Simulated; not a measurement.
VOCl3 on a (001) slab of PtSe₂ (P-3m1 (No. 164)), 3 planes, outer planes Se (top) and Se (bottom), 1 a cell of 49.3 Å², relaxed and still whole (its atoms last):

```
CELL_PARAMETERS angstrom
7.54340 0.00000 0.00000
-3.77170 6.53278 0.00000
0.00000 0.00000 24.05541
ATOMIC_POSITIONS crystal
Se 0.33333 0.16667 0.33257
Se 0.33333 0.66667 0.33257
Se 0.83333 0.16667 0.33257
Se 0.83333 0.66667 0.33257
Pt 0.99996 0.00007 0.38600
Pt 0.99999 0.49999 0.38642
Pt 0.50011 0.00008 0.38600
Pt 0.50000 0.50001 0.38608
Se 0.16718 0.33228 0.43941
Se 0.16760 0.83518 0.43928
Se 0.66510 0.33231 0.43940
Se 0.66681 0.83366 0.43959
V 0.99027 0.48094 0.58692
O 0.88751 0.27588 0.55230
Cl 0.84505 0.65276 0.56326
Cl 0.30767 0.65146 0.56354
Cl 0.95311 0.40771 0.67401
```

Theory: DFT PBE+D3(BJ), scalar-relativistic, plane waves, PAW. Settings: cutoff 420 eV, Γ-centred mesh 3×3×1 on the computed 17-atom cell, Gaussian smearing of 0.10 eV; no spin polarisation. The cell repeats along c with a dipole correction in the vacuum.

It binds with 0.56 eV a molecule against the clean slab and the free molecule (no zero-point or thermal terms); its shortest contact is O–Se 3.33 Å. Take first-order desorption with no barrier to adsorption, no reaction on the face and an assumed prefactor of 10^13 s⁻¹.

Q: How long does a molecule stay at 300 K?

A: τ = ν⁻¹·exp(E/k_BT) with k_BT = 0.0259 eV: E/k_BT = 21.7, so τ ≈ 3×10^-4 s. At about one hit a site a second (10⁻⁶ mbar) the coverage is near τ × 1 s⁻¹, so a layer needs roughly 4×10^-3 mbar.

Q: Where does its peak lie in a desorption experiment heated at 5 K/s?

A: The peak obeys E/(k_B·T_p²) = (ν/β)·exp(−E/k_BT_p). Solving gives T_p ≈ 215 K (E/k_BT_p = 30.3). An error of 0.1 eV in E moves it by about 38 K, and larger molecules have larger prefactors, which lowers it.

Q: Is this physisorption or chemisorption?

A: The tightest contact, V–Se 4.14 Å, is 1.52 times the sum of covalent radii, and deformation and lateral interaction add up to -0.05 eV; about 0.02 e cross the plane between them. This is physisorption.

Wall-clock times, where recorded: PBE+D3(BJ) single point (3 runs, 5 to 17 atoms), 5.8 to 54 s each on 4 threads; PBE+D3(BJ) cell relaxation (3 atoms), 1.7 min on one thread; PBE+D3(BJ) relaxation (5 runs, 5 to 17 atoms), 10 s to 14 min each on 4 threads. They ran on various AMD EPYC, Arm Neoverse and Intel Xeon processors. Launch command of the longest: `dft run input.yaml --threads 4 --pin off --max-ram 10240MiB --backend cpu --events-out ev --progress --plain --runs-dir out`. Each time covers all that its run computed. The hosts were shared, so the times are rough. The program was a development build.
